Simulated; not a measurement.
Crystal: BaHg.

```
Hg Ba
1.0
     4.17876    0.00000    0.00000
     0.00000    4.17876    0.00000
     0.00000    0.00000    4.17876
Hg Ba
1 1
Cartesian
  2.0894 2.0894 2.0894
  0.0000 0.0000 0.0000
```

The cell comes from a database or a generator and needn't be the stable form of this composition.

Base run:

```yaml
Program: an electronic-structure code
Functional: BLYP
Potentials_or_basis: built-in PAW
Cutoff: "420 eV (not typed: the program's choice for these potentials)"
k_mesh: 7 × 7 × 7
Occupations: fermi-dirac, width 0.05 eV
Spin: no spin polarisation
```

Its results: band gap on the k mesh none (metal or under the smearing width); pressure 2.4 GPa.

The run is repeated on the same cell with these changes: functional from BLYP to r2SCAN; cutoff from 420 eV (not typed: the program's choice for these potentials) to 500 eV (not typed: the program's choice for these potentials). What comes out?

Band gap on the k mesh none (metal or under the smearing width); pressure -0.2 GPa.

Caveats: spin-orbit coupling is left out, which moves the levels of the heavy elements; the PAW data sets come from PBE, with cores solved anew for the run's functional, which leaves a small shift of forces and pressure.

Wall times with 2 atoms in the input: BLYP band structure, 3.9 s; r2SCAN band structure, 5.9 s. They ran on 2 threads of Arm Neoverse V1. Launch command: `dft run input.yaml --threads 2 --pin off --max-ram 5632MiB --backend cpu --events-out ev --progress --plain --runs-dir out`. This isn't a like-for-like benchmark. The hosts were shared with other jobs. The program was a development build.
